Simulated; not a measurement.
## Al2Pt: the effect of functional

Crystal: Al2Pt.

```
Pt Al
1.0
     0.00000    2.91506    2.91506
     2.91506    0.00000    2.91506
     2.91506    2.91506    0.00000
Pt Al
1 2
Direct
  0.00000 0.00000 0.00000
  0.75000 0.75000 0.75000
  0.25000 0.25000 0.25000
```

The cell isn't the ideal one: volume scaled by 0.96.

Alike in all runs:

| Property | Result |
| --- | --- |
| Program | unnamed code |
| Task | single point |
| Potentials or basis | all-electron LAPW, scalar-relativistic |
| Basis error allowed | 0.002 eV/atom |
| k mesh | 8 × 8 × 8 |
| Occupations | fermi-dirac, width 0.05 eV |
| Spin | no spin polarisation |

```tsv
functional	cutoff	pressure (GPa)
LDA	245 eV (chosen from the basis error)	1.8
PBEsol	244 eV (chosen from the basis error)	5.1
r2SCAN	244 eV (chosen from the basis error)	?
```

Q: What does the run with functional r2SCAN give?

A: Pressure 5.9 GPa.

Runs at the PBE level aren't shown here.

Wall times with 3 atoms in the input: PBEsol single point, 7.2 s; LDA single point, 7.3 s; r2SCAN single point, 9.1 s. They ran on 2 threads of Arm Neoverse V1. This isn't a like-for-like benchmark. The hosts were shared with other jobs. The program was a development build.
